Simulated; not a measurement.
# LiPt2: equal strain of all cell vectors

An exercise on one series of results from a longer session: the logs are not shown, and one member is left open.

Computed with an electronic-structure code (DFT PBEsol, scalar-relativistic, plane waves, PAW, unless a step's input says otherwise).

3 further runs of the same task are left out: 3 set aside as unsound or not needed.

### Starting point

It takes space group Fd-3m (No. 227, cubic). Conventional cell: a = 7.348 Å, b = 7.348 Å, c = 7.348 Å, α = 90.00°, β = 90.00°, γ = 90.00°. Around Li (site symmetry -43m) lie 12 Pt at 3.05 Å and 4 Li at 3.18 Å. Pt (site symmetry -3m) has 6 Pt at 2.60 Å and 6 Li at 3.05 Å in its first shell of neighbours.

As a file:

```xyz
6
Lattice="0.0000 3.6738 3.6738 3.6738 0.0000 3.6738 3.6738 3.6738 0.0000" Properties=species:S:1:pos:R:3 pbc="T T T"
Li    3.6738    3.6738    3.6738
Li    5.5107    5.5107    5.5107
Pt    0.9184    0.9184    0.9184
Pt    0.9184    2.7553    2.7553
Pt    2.7553    2.7553    0.9184
Pt    2.7553    0.9184    2.7553
```

This cell was relaxed beforehand with the same method: volume 16.53 Å³/atom, gap on the mesh none (metal).

The unstrained cell was computed beforehand with the same settings: E(σ→0) = -49943.4640 eV for 6 atoms, gap none (metal).

Set-up of the first run:

Input file input.yaml:

```yaml
crystal:
  lattice:
    - [0.0, 3.6003141564, 3.6003141564]
    - [3.6003141564, 0.0, 3.6003141564]
    - [3.6003141564, 3.6003141564, 0.0]
  atoms:
    - { symbol: Li, position: [0.5, 0.5, 0.5] }
    - { symbol: Li, position: [0.75, 0.75, 0.75] }
    - { symbol: Pt, position: [0.125, 0.125, 0.125] }
    - { symbol: Pt, position: [0.625, 0.125, 0.125] }
    - { symbol: Pt, position: [0.125, 0.125, 0.625] }
    - { symbol: Pt, position: [0.125, 0.625, 0.125] }
basis:
  ecutwfc: 420
kpoints:
  mp_grid: { grid: [8, 8, 8] }
hamiltonian:
  xc: pbesol
scf:
  occupations: { method: gaussian, width: 0.1 }
output:
  forces: true
  stress: true
  eigenvalues: true
```

Launch:

```bash
$ dft run input.yaml --threads 1 --pin off --max-ram 2560MiB --backend cpu --events-out ev --progress --plain --runs-dir out
```

Among the steps run: The cell strained by -2.0 %; Strain +2.0 %; At -4.0 %; At +4.0 %; Strain -6.0 %; Strain +6.0 %.

One of the session's tables, all rows but one given; the rest of the session is left out.

Lengths are those of the vectors of the cell that was run; stresses in GPa:

```
strain (%)  ΔE (meV/atom)  a (Å)  b (Å)  c (Å)
      -6.0          330.2  4.884  4.884  4.884
      -4.0          134.8  4.988  4.988  4.988
      -2.0           30.9  5.092  5.092  5.092
      +0.0            0.0  5.196  5.196  5.196
      +2.0              ?      ?      ?      ?
      +4.0           97.7  5.403  5.403  5.403
      +6.0          203.2  5.507  5.507  5.507
```

**Question.** Estimate the row for strain (%) = +2.0.

Worked estimate for «ΔE (meV/atom)». A straight line through the neighbours (0.0, 0.0) and (4.0, 97.7) gives 0.0 + (97.7 − 0.0) × (2.0 − 0.0) / (4.0 − 0.0) = 48.9; a parabola fitted to 4 rows on both sides gives 26.1.

The run gave: ΔE (meV/atom): 26.5; a (Å): 5.299; b (Å): 5.299; c (Å): 5.299. In «ΔE (meV/atom)» the line misses by +22.4 and the parabola by -0.4.

ΔE is over the unstrained cell. Stress in GPa, positive in compression, on the Cartesian axes of the input. 

Wall-clock times with 6 atoms in the input: PBEsol single point (7 runs), 5.6 to 7.3 s each on one thread of Arm Neoverse V2; PBEsol cell relaxation, 15 s on one thread of Intel Xeon 6975P-C (Granite Rapids). The times give a sense of scale, and aren't a controlled comparison. The hosts were shared, so the times are rough. The program was a development build.
